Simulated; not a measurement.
# AgPd (R-3m), axial (c/a) deformation path

Method: DFT LDA, scalar-relativistic, plane waves, PAW. The runs took a 420 eV cutoff, a Γ-centred 21×21×21 mesh and Gaussian smearing (0.15 eV). No spin polarisation. Energies are free energies at this smearing, counted from the undisturbed cell; pressure is positive in compression.

The starting cell (as given, not relaxed at this level; it stands at -10.1 GPa, and it needn't be the usual structure):

```
CELL_PARAMETERS angstrom
1.41194 0.81519 4.63436
-1.41194 0.81519 4.63436
0.00000 -1.63037 4.63436
ATOMIC_POSITIONS crystal
Ag 0.00000 0.00000 0.00000
Pd 0.50000 0.50000 0.50000
```

At fixed volume and fractional coordinates, lengths along (0.000, 0.000, 1.000) are scaled against those across it; ρ is that ratio over its starting value. The cell is metallic on the mesh throughout. At -10 GPa the given cell is far from its own equilibrium, so these figures belong to a strongly strained crystal.

(ρ, ΔE (meV/atom)): (0.850, 97.4), (0.920, 26.8), (1.000, 0.0), (1.100, 37.9), (1.200, 144.9)

Timing: 5 of the runs behind this (LDA single point; inputs of 2 atoms) needed 17 to 29 s of wall time each (median 19 s), on one thread (processor not recorded). The program was a development build.
